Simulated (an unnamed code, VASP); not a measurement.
**One calculation of Al3Cu, two programs**

```
CELL_PARAMETERS angstrom
2.75565 0.00686 0.01214
0.00686 2.82830 0.00470
0.03283 0.01272 7.58822
ATOMIC_POSITIONS crystal
Al 0.97711 0.97777 0.49685
Al 0.48303 0.48989 0.23826
Al 0.47609 0.53850 0.76707
Cu 0.00950 0.01290 0.00658
```

Change from the starting cell: kmesh displaced: [6, 6, 2] Gamma-centred.

Alike in both runs: task single point; functional PBEsol; k mesh 6 × 6 × 2; occupations gaussian, width 0.1 eV; no spin polarisation.

```csv
,VASP,unnamed code
version,VASP 6.6.1,unnamed code
potentials or method,"VASP PAW PBE potentials, release 64 (Al, Cu)","scalar-relativistic, plane waves, PAW"
plane-wave cutoff (eV),520,420
valence electrons in the cell,20,28
```

VASP gave:

| Quantity | Value |
| --- | --- |
| gap on the k mesh at the Fermi level (eV) | none |
| pressure (GPa) | -1.3 |
| largest component of the traceless stress (GPa) | 1.75 |
| rms of the force components (eV/Å) | 0.330 |

Problem. What did the unnamed code give for the same quantities?

Solution. gap on the k mesh at the Fermi level (eV): none; pressure (GPa): -1.4; largest component of the traceless stress (GPa): 1.78; rms of the force components (eV/Å): 0.336.

Atom by atom the forces differ by 0.008 eV/Å (rms over components). A gap of «none» marks a metal or a gap that the smearing closes. The two sets of potentials don't hold the same shells in valence.

Caveats: the k mesh is coarse (spacing up to 0.41 Å⁻¹), so the values aren't converged; the PAW data sets were made with another functional, which shifts forces and pressure a little (VASP).

Cost of the runs:

- unnamed code: 6.1 s of wall time on 1 thread of an Intel Xeon Platinum 8259CL (Skylake/Cascade Lake), started by `dft run input.yaml --threads 1 --pin off --max-ram 2560MiB --backend cpu --events-out ev --progress --plain --runs-dir out`.

Each run was timed once on a host shared with other jobs, which can slow it. A time includes anything else that the run computed. The unnamed code was a development build. These times show the scale of the cost.
